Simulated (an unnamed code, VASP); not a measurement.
**HBr: VASP beside the unnamed code**

The input INCAR:

```
ALGO     = Fast           # electronic algorithm
EDIFF    = 1E-6           # SCF threshold, eV
ENCUT    = 520            # plane-wave cutoff, eV
GGA      = PS             # functional
ISIF     = 2              # what is computed and relaxed
ISMEAR   = 0              # smearing method
LASPH    = T              # aspherical terms in the spheres
LCHARG   = F              # write CHGCAR
LREAL    = F              # projectors in reciprocal space
LWAVE    = F              # write WAVECAR
NBANDS   = 16             # bands
NELM     = 80             # most SCF steps
PREC     = Accurate       # precision mode
SIGMA    = 0.05           # smearing width, eV
```

KPOINTS

```
k-points
0
Gamma
  6 6 4
```

File POSCAR:

```
HBr
1.0
    2.9835000000     -2.6520000000      0.0000000000
    2.9835000000      2.6520000000      0.0000000000
    0.0000000000      0.0000000000      5.8947000000
H Br
2 2
Direct
    0.9250000000      0.0750000000      0.8210000000
    0.0750000000      0.9250000000      0.3210000000
    0.7500000000      0.2500000000      0.0000000000
    0.2500000000      0.7500000000      0.5000000000
```

Input for the unnamed code:

```yaml
crystal:
  lattice:
    - [2.9835, -2.652, 0.0]
    - [2.9835, 2.652, 0.0]
    - [0.0, 0.0, 5.8947]
  atoms:
    - { symbol: H, position: [0.925, 0.075, 0.821] }
    - { symbol: H, position: [0.075, 0.925, 0.321] }
    - { symbol: Br, position: [0.75, 0.25, 0.0] }
    - { symbol: Br, position: [0.25, 0.75, 0.5] }
basis:
  ecutwfc: 420
kpoints:
  mp_grid: { grid: [6, 6, 4] }
hamiltonian:
  xc: pbesol
scf:
  occupations: { method: gaussian, width: 0.05 }
output:
  forces: true
  stress: true
  eigenvalues: true
```

Change from the starting cell: strain -0.025 along x and y, +0.050 along z, atoms carried along.

Alike in both runs: task single point; functional PBEsol; k mesh 6 × 6 × 4; occupations gaussian, width 0.05 eV; no spin polarisation.

|  | VASP | unnamed code |
| --- | --- | --- |
| version | VASP 6.6.1 | unnamed code |
| potentials or method | VASP PAW PBE potentials, release 64 (H, Br) | scalar-relativistic, plane waves, PAW |
| plane-wave cutoff (eV) | 520 | 420 |
| valence electrons in the cell | 16 | 16 |

The unnamed code gave:

- gap on the k mesh at the Fermi level (eV): 4.43
- least direct gap on the mesh (eV): 4.43
- pressure (GPa): 1.7
- largest component of the traceless stress (GPa): 1.30
- rms of the force components (eV/Å): 0.671

Question: Which values does VASP return?

Answer: gap on the k mesh at the Fermi level (eV): 4.43; least direct gap on the mesh (eV): 4.43; pressure (GPa): 1.7; largest component of the traceless stress (GPa): 1.35; rms of the force components (eV/Å): 0.687.

Atom by atom the forces differ by 0.016 eV/Å (rms over components).

Caveats: the PAW data sets were made with another functional, which shifts forces and pressure a little (VASP).

Run times:

- unnamed code: 3 s of wall time on 1 thread (processor not recorded), started by `dft run input.yaml --threads 1 --pin off --max-ram 1228MiB --backend cpu --events-out ev --progress --plain --runs-dir out`.

Each time is that of a single run on a host shared with other jobs, which can slow it. A time includes anything else that the run computed. The unnamed code was a development build. These times show the scale of the cost.
